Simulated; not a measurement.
## AlGaN$_{2}$: from supercell energies to defect levels (Cr on the Ga site)

All numbers below come from DFT PBE, scalar-relativistic, plane waves, PAW. (420 eV cutoff, 2×2×2 k-mesh, Gaussian smearing of 0.01 eV, collinear spin)

Host crystal, relaxed:

```xyz
4
Lattice="3.1683 0.0000 0.0000 0.0000 3.1683 0.0000 0.0000 0.0000 4.4631" Properties=species:S:1:pos:R:3 pbc="T T T"
Al    1.5841    1.5841    2.2316
Ga    0.0000    0.0000    0.0000
N     1.5841    0.0000    3.2950
N     0.0000    1.5841    1.1681
```

The Cr on the Ga site was set at (0.000, 0.000, 0.000) of the host cell, in a supercell of 32 sites (358 Å³), relaxed at fixed cell in each charge q. The host's Kohn–Sham gap is 2.65 eV and its static dielectric constant 9.6 (mean). For each charge: the supercell's free energy over the neutral one with q electrons exchanged at the valence band top, F(q) − F(0) + qE_v; the image-charge term; and the term that aligns the potential far from the defect with the host's.

```csv
q,F(q) − F(0) + qE_v (eV),image charge (eV),alignment (eV)
+1,-2.283,0.304,0.092
0,0.000,0.000,0.000
-1,2.611,0.304,-0.086
```

**Question.** Add the terms and find the levels between neighbouring charges, ε(q/q′) = [A(q′) − A(q)]/(q − q′), with and without the two corrections.

**Answer.** A(q): -1.887 eV for +1, 0.000 eV for 0, 2.830 eV for -1.
| level | corrected (eV over E_v) | uncorrected (eV) |
| --- | --- | --- |
| (+1/0) | 1.89 | 2.28 |
| (0/-1) | 2.83 | 2.61 |

As a check, a point charge in a simple cubic cell of this volume has q²αe²/(2εL) = 0.298 q² eV (e² = 14.40 eV Å, α = 2.837, L = 7.10 Å); the shape of the real cell can change it somewhat. The term grows as q², so it pushes donor levels down and acceptor levels up. The program doubts the alignment for q = +1, -1, so levels beside it are uncertain by about that term.

**Question.** Which of these charges is lowest with the Fermi level at the valence band top, at mid-gap and at the conduction band bottom?

**Answer.** The line A(q) + qE_F that lies lowest gives the charge: +1 at E_F = 0.00 eV, +1 at E_F = 1.32 eV, 0 at E_F = 2.65 eV. (0/-1) falls outside this Kohn–Sham gap, so the change of charge isn't reached within it; the real gap is usually wider and may hold a localised level, while a level that comes from a carrier in the host's bands only marks the band edge and moves with it. In charge -1 the cell has partly filled levels, from a carrier spread over the host's bands, a defect level that the small cell broadens into a band, or a degenerate defect level that the symmetric start can't split, so the levels beside it are doubtful. In charge -1 the extra carrier may sit in the host's bands, sampled away from their edge; a term of -0.18 eV would put the level beside it at that edge (it also undoes corrections that don't apply to a spread carrier) and isn't included above. Charges beyond those computed could lie lower near the band edges.

**Question.** The neutral defect forms at 1.50 eV with atoms taken from and returned to the elements. What are the formation energies at those three Fermi levels, and what share of sites would hold the defect at 1200 K with E_F at mid-gap, if the host still stood at that temperature?

**Answer.** E_f = E_f(0) + A(q) + qE_F = -0.39, 0.93, 1.50 eV. In the dilute limit the share is exp(−E_f/k_BT) = exp(−0.931/0.1034) = 1.2×10⁻⁴, leaving out degeneracy and vibrational entropy. A negative value marks a Fermi level that can't be reached at these chemical potentials: the defect would form first and pull it back. Both elements stand at their elemental potentials, a limit that the host or competing compounds often put out of reach. The small cell and the narrow Kohn–Sham gap leave errors of tenths of an eV or more, which change the share by orders of magnitude.

Cost: 8 of the runs behind this needed 1.9 to 79 s of wall time each (median 22 s), on 1 to 4 threads of Intel Xeon Platinum 8375C (Ice Lake), where recorded. For example: PBE single point, 4.9 s on 4 threads; PBE relaxation (3 runs), 61 to 79 s each on 4 threads. Launch command of the longest: `dft run input.yaml --threads 4 --pin off --max-ram 8192MiB --backend cpu --events-out ev --progress --plain --runs-dir out`. This isn't a like-for-like benchmark. Some machines were shared, and the program was a development build.
